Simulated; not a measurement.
# Two runs on LaP

The cell is COD entry 1538844, as deposited and not checked against the literature; nothing was relaxed. The listed cell was then made from it by scaling, straining or moving an atom.

First run: DFT, PBE, PAW with the program's default frozen-core files, scalar-relativistic.

Command: `dft run input.yaml --threads 1 --pin off --max-ram 2048MiB --backend cpu --events-out ev --progress --plain --runs-dir out` The run took 4.1 s on 1 thread of Arm Neoverse V1, with other jobs on the host, peak memory 0.39 GiB.

```yaml
crystal:
  lattice:
    - [0.0, 2.9717855496, 2.9717855496]
    - [2.9717855496, 0.0, 2.9717855496]
    - [2.9717855496, 2.9717855496, 0.0]
  atoms:
    - { symbol: La, position: [0.0, 0.0, 0.0] }
    - { symbol: P, position: [0.5, 0.5, 0.5] }
kpoints:
  mp_grid: { grid: [10, 10, 10] }
scf:
  occupations: { method: fermi_dirac, width: 0.03 }
hamiltonian:
  xc: pbe
  pseudopotentials: { kind: paw }
output:
  forces: true
  stress: true
  eigenvalues: true
  efg: { contact_densities: true }
```

Result: converged; pressure 4.38 GPa; no gap on the k mesh; 6 SCF iterations.

No spin–orbit coupling, which matters for the heavy atoms here.

The input is then changed:

```diff
@@ -11,7 +11,9 @@
 scf:
   occupations: { method: fermi_dirac, width: 0.03 }
+  eigensolver: { kind: davidson }
+  n_extra_bands: 4
 hamiltonian:
   xc: pbe
-  pseudopotentials: { kind: paw }
+  pseudopotentials: { kind: paw_fr }
 output:
   forces: true
@@ -19,3 +21,6 @@
   eigenvalues: true
   efg: { contact_densities: true }
+magnetization:
+  noncollinear: true
+  spin_orbit: true
```

(1) What does the second run give?

## Answers

(1) It converged; pressure 4.31 GPa; no gap on the k mesh; 8 SCF iterations.
